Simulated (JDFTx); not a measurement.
# Na2Te (Fm-3m) in JDFTx: notebook

Aim: see how the results for Na2Te move with the level of theory and the settings. Levels: PBEsol, LDA. Tasks: relaxation of cell and atoms.

All numbers are computed with JDFTx 1.7.0 (patched build); they aren't measurements. Logs are shortened: lines on timing, memory, paths and dates and some standing lists are left out, and cuts for length are marked. The log counts tension as positive stress, the text compression.

### Step 1. The crystal as given

It takes space group Fm-3m (No. 225, cubic). The conventional cell has a = 7.314 Å, b = 7.314 Å, c = 7.314 Å, α = 90.00°, β = 90.00°, γ = 90.00°. Around Te (site symmetry m-3m) lie 8 Na at 3.17 Å. Around Na (site symmetry -43m) lie 4 Te at 3.17 Å.

### Step 2. Relaxation of cell and atoms, PBEsol

Input file Na2Te.in:

```
lattice Face-Centered Cubic 13.8214568755
coords-type Lattice
ion Te     0.0000000000     0.0000000000     0.0000000000 1
ion Na     0.7500000000     0.7500000000     0.7500000000 1
ion Na     0.2500000000     0.2500000000     0.2500000000 1

ion-species pseudo/Te.upf
ion-species pseudo/Na.upf
elec-cutoff 44 352
elec-ex-corr gga-PBEsol
kpoint-folding 6 6 6
elec-smearing Fermi 0.0018374661
elec-n-bands 24
electronic-SCF nIterations 100 energyDiffThreshold 1e-09
electronic-minimize nIterations 30 energyDiffThreshold 1e-7
forces-output-coords Cartesian
lattice-minimize nIterations 40 energyDiffThreshold 1e-6

dump-name run.$VAR
dump End Ecomponents EigStats BandEigs Kpoints Forces Stress ElecDensity Dtot KEdensity
```

Potentials or basis: PseudoDojo-SR-PBEsol-0.4.1-standard with smoothed tails.

Started as:

```sh
> jdftx -c 2 -i Na2Te.in -o Na2Te.out
```

What it wrote:

```text
*************** JDFTx 1.7.0 (patched build) ***************

Input parsed successfully to the following command list (including defaults):
[... the input with its defaults ...]

---------- Setting up symmetries ----------

Found 48 point-group symmetries of the bravais lattice
Found 48 space-group symmetries with basis
Applied RMS atom displacement 0 bohrs to make symmetries exact.

---------- Initializing the Grid ----------
R =
[            0      6.91073      6.91073  ]
[      6.91073            0      6.91073  ]
[      6.91073      6.91073            0  ]
unit cell volume = 660.087
G =
[  -0.454596   0.454596   0.454596  ]
[   0.454596  -0.454596   0.454596  ]
[   0.454596   0.454596  -0.454596  ]
Minimum fftbox size, Smin = [  84  84  84  ]
Chosen fftbox size, S = [  84  84  84  ]

---------- Initializing tighter grid for wavefunction operations ----------
R =
[            0      6.91073      6.91073  ]
[      6.91073            0      6.91073  ]
[      6.91073      6.91073            0  ]
unit cell volume = 660.087
G =
[  -0.454596   0.454596   0.454596  ]
[   0.454596  -0.454596   0.454596  ]
[   0.454596   0.454596  -0.454596  ]
Minimum fftbox size, Smin = [  60  60  60  ]
Chosen fftbox size, S = [  60  60  60  ]

---------- Exchange Correlation functional ----------
Initalized PBEsol GGA exchange.
Initalized PBEsol GGA correlation.

---------- Setting up pseudopotentials ----------
Width of ionic core gaussian charges (only for fluid interactions / plotting) set to 0

Reading pseudopotential file 'pseudo/Te.upf':
  'Te' pseudopotential, 'PBESOL' functional
  Generated using ONCVPSP code by D. R. Hamann
  16 valence electrons, 3 orbitals, 6 projectors, 1001 radial grid points, with lMax = 2
    4D    l: 2   occupation: 10.0   eigenvalue: -1.528329
    5S    l: 0   occupation:  2.0   eigenvalue: -0.556831
    5P    l: 1   occupation:  4.0   eigenvalue: -0.219319
  Core radius for overlap checks: 2.04 bohrs.

Reading pseudopotential file 'pseudo/Na.upf':
  'Na' pseudopotential, 'PBESOL' functional
  Generated using ONCVPSP code by D. R. Hamann
  9 valence electrons, 3 orbitals, 4 projectors, 1001 radial grid points, with lMax = 1
    2S    l: 0   occupation:  2.0   eigenvalue: -2.079057
    2P    l: 1   occupation:  6.0   eigenvalue: -1.053074
    3S    l: 0   occupation:  1.0   eigenvalue: -0.099413
  Core radius for overlap checks: 1.48 bohrs.

Initialized 2 species with 3 total atoms.

Folded 1 k-points by 6x6x6 to 216 k-points.

---------- Setting up k-points, bands, fillings ----------
Reduced to 16 k-points under symmetry.
[... 42 lines left out ...]
SCF: Cycle:  4   F: -184.712276527416122   dF: -8.129e-07   |Residual|: 4.455e-04   |deigs|: 2.085e-04
	FillingsUpdate:  mu: +0.137312015  nElectrons: 34.000000
SCF: Cycle:  5   F: -184.712276642802067   dF: -1.154e-07   |Residual|: 9.869e-05   |deigs|: 1.628e-04
	FillingsUpdate:  mu: +0.137309414  nElectrons: 34.000000
[... 39 lines left out ...]
# Energy components:
   Eewald =      -92.4260089249290644
       EH =       70.6524709895041951
     Eloc =     -189.5733277903112537
      Enl =      -59.2077590320061233
      Exc =      -37.9179510676272713
 Exc_core =       11.3310414527597967
       KE =      112.4292577038303307
-------------------------------------
     Etot =     -184.7122766687793387
       TS =        0.0000000000095252
-------------------------------------
        F =     -184.7122766687888600

LatticeMinimize: Iter:   0  F: -184.712276668788860  |grad|_K:  2.304e-03

#--- Lowdin population analysis ---
# oxidation-state Te -1.051
# oxidation-state Na +0.565 +0.565

-------- Electronic minimization -----------
Will mix electronic density at each iteration.
	FillingsUpdate:  mu: +0.137318046  nElectrons: 34.000000
	FillingsUpdate:  mu: +0.137444188  nElectrons: 34.000000
SCF: Cycle:  0   F: -184.712281934919247   dF: -2.456e-07   |Residual|: 5.717e-05   |deigs|: 3.747e-05
	FillingsUpdate:  mu: +0.137450447  nElectrons: 34.000000
SCF: Cycle:  1   F: -184.712281943776389   dF: -8.857e-09   |Residual|: 2.511e-05   |deigs|: 2.051e-05
	FillingsUpdate:  mu: +0.137455005  nElectrons: 34.000000
SCF: Cycle:  2   F: -184.712281945656343   dF: -1.880e-09   |Residual|: 4.346e-06   |deigs|: 1.742e-05
	FillingsUpdate:  mu: +0.137454797  nElectrons: 34.000000
SCF: Cycle:  3   F: -184.712281945699488   dF: -4.314e-11   |Residual|: 2.593e-06   |deigs|: 9.089e-06
	FillingsUpdate:  mu: +0.137455058  nElectrons: 34.000000
SCF: Cycle:  4   F: -184.712281945709179   dF: -9.692e-12   |Residual|: 9.162e-07   |deigs|: 8.235e-06
SCF: Converged (|Delta E|<1.000000e-09 for 2 iters).

Setting wave functions to eigenvectors of Hamiltonian
LatticeMinimize: 	Wolfe criterion not satisfied: alpha: 1  (E-E0)/|gdotd0|: -0.994101  gdotd/gdotd0: 0.98461 (taking cubic step)

-------- Electronic minimization -----------
Will mix electronic density at each iteration.
	FillingsUpdate:  mu: +0.137455058  nElectrons: 34.000000
	FillingsUpdate:  mu: +0.137706297  nElectrons: 34.000000
SCF: Cycle:  0   F: -184.712292191365094   dF: -9.801e-07   |Residual|: 1.261e-04   |deigs|: 8.473e-06
	FillingsUpdate:  mu: +0.137719228  nElectrons: 34.000000
SCF: Cycle:  1   F: -184.712292232096246   dF: -4.073e-08   |Residual|: 4.654e-05   |deigs|: 3.680e-05
	FillingsUpdate:  mu: +0.137727248  nElectrons: 34.000000
SCF: Cycle:  2   F: -184.712292238781743   dF: -6.685e-09   |Residual|: 1.210e-05   |deigs|: 2.216e-05
	FillingsUpdate:  mu: +0.137727319  nElectrons: 34.000000
SCF: Cycle:  3   F: -184.712292238910322   dF: -1.286e-10   |Residual|: 7.758e-06   |deigs|: 5.384e-06
	FillingsUpdate:  mu: +0.137727992  nElectrons: 34.000000
SCF: Cycle:  4   F: -184.712292238950369   dF: -4.005e-11   |Residual|: 1.685e-06   |deigs|: 4.871e-06
SCF: Converged (|Delta E|<1.000000e-09 for 2 iters).

Setting wave functions to eigenvectors of Hamiltonian
LatticeMinimize: 	Wolfe criterion not satisfied: alpha: 3  (E-E0)/|gdotd0|: -2.93321  gdotd/gdotd0: 0.950825 (taking cubic step)

-------- Electronic minimization -----------
Will mix electronic density at each iteration.
	FillingsUpdate:  mu: +0.137727992  nElectrons: 34.000000
	FillingsUpdate:  mu: +0.138231667  nElectrons: 34.000000
SCF: Cycle:  0   F: -184.712311620059836   dF: -3.958e-06   |Residual|: 2.492e-04   |deigs|: 1.797e-05
	FillingsUpdate:  mu: +0.138257075  nElectrons: 34.000000
SCF: Cycle:  1   F: -184.712311753362656   dF: -1.333e-07   |Residual|: 9.504e-05   |deigs|: 7.105e-05
	FillingsUpdate:  mu: +0.138273769  nElectrons: 34.000000
SCF: Cycle:  2   F: -184.712311779836938   dF: -2.647e-08   |Residual|: 2.580e-05   |deigs|: 4.567e-05
	FillingsUpdate:  mu: +0.138273540  nElectrons: 34.000000
SCF: Cycle:  3   F: -184.712311780173764   dF: -3.368e-10   |Residual|: 1.568e-05   |deigs|: 2.889e-06
	FillingsUpdate:  mu: +0.138274857  nElectrons: 34.000000
SCF: Cycle:  4   F: -184.712311780289809   dF: -1.160e-10   |Residual|: 3.805e-06   |deigs|: 2.003e-06
SCF: Converged (|Delta E|<1.000000e-09 for 2 iters).
[... 224 lines left out ...]
# Energy components:
   Eewald =      -93.2671751205437687
       EH =       70.0709835266295897
     Eloc =     -188.1617663211263221
      Enl =      -59.2040090125824889
      Exc =      -37.9267166142676757
 Exc_core =       11.3310416217089305
       KE =      112.4452056433810014
-------------------------------------
     Etot =     -184.7124362768007302
       TS =        0.0000000000048920
-------------------------------------
        F =     -184.7124362768056187

LatticeMinimize: Iter:   4  F: -184.712436276805619  |grad|_K:  1.321e-06  alpha:  1.000e+00  linmin:  1.000e+00
LatticeMinimize: Converged (|Delta F|<1.000000e-06 for 2 iters).

#--- Lowdin population analysis ---
# oxidation-state Te -1.052
# oxidation-state Na +0.565 +0.565

Dumping 'run.eigStats' ...
	eMin: -1.758022 at state 0 ( [ +0.000000 +0.000000 +0.000000 ] spin 0 )
	HOMO: +0.106196 at state 0 ( [ +0.000000 +0.000000 +0.000000 ] spin 0 )
	mu  : +0.145538
	LUMO: +0.180146 at state 0 ( [ +0.000000 +0.000000 +0.000000 ] spin 0 )
	eMax: +0.511156 at state 11 ( [ +0.000000 +0.333333 -0.333333 ] spin 0 )
	HOMO-LUMO gap: +0.073950
	Optical gap  : +0.073950 at state 0 ( [ +0.000000 +0.000000 +0.000000 ] spin 0 )
Done!
[note: mu as printed may lie anywhere between the filled and the empty levels]
```

Run time: 3.7 min. Hardware: 2 threads of AMD EPYC 7R43 (Zen 3), shared host; peak memory 0.27 GiB.

Results:

```yaml
Free_energy: -5026.2814 eV
Relaxed_volume: 31.73 Å³/atom
Relaxed_cell: a = 5.125 Å, b = 5.125 Å, c = 5.125 Å, α = 60.00°, β = 60.00°, γ = 60.00°
Space_group_after_relaxing_to_0.05_Å: Fm-3m (No. 225)
Energy_gained_by_relaxing: 1.4 meV/atom
Ionic_steps: 5
Pressure_after_relaxing: 0.0 GPa
Band_gap_on_the_k_mesh: 2.01 eV, direct
Loewdin_charges: Te -1.05; Na +0.56 e
```

Step by step:
```
step  energy change (eV)  largest force (eV/Å)  pressure (GPa)  volume (Å³)
   1              0.0000                0.0000           -0.52        97.81
   2             -0.0010                0.0000           -0.46        97.50
   3             -0.0043                0.0000            0.00        95.21
   4             -0.0043                0.0000            0.00        95.19
   5             -0.0043                0.0000            0.00        95.19
```

Final structure:
```
CELL_PARAMETERS angstrom
0.00000 3.62402 3.62402
3.62402 0.00000 3.62402
3.62402 3.62402 0.00000
ATOMIC_POSITIONS crystal
Te 0.00000 0.00000 0.00000
Na 0.75000 0.75000 0.75000
Na 0.25000 0.25000 0.25000
```

Levels at points of the mesh, in eV from the valence-band top:
```csv
k point,band 14,band 15,band 16,band 17,band 18,band 19,band 20,band 21
"(0.00, 0.00, 0.00)",-9.24,0.00,0.00,0.00,2.01,5.73,5.73,5.73
"(0.00, 0.00, 0.50)",-9.00,-1.86,-0.20,-0.20,3.47,5.45,5.45,5.95
"(0.00, 0.50, 0.50)",-8.93,-1.71,-0.62,-0.62,2.94,4.14,7.83,8.30
```

Caveat: spin-orbit coupling is left out, which moves the levels of the heavy elements.

[end of part 1 of 2]
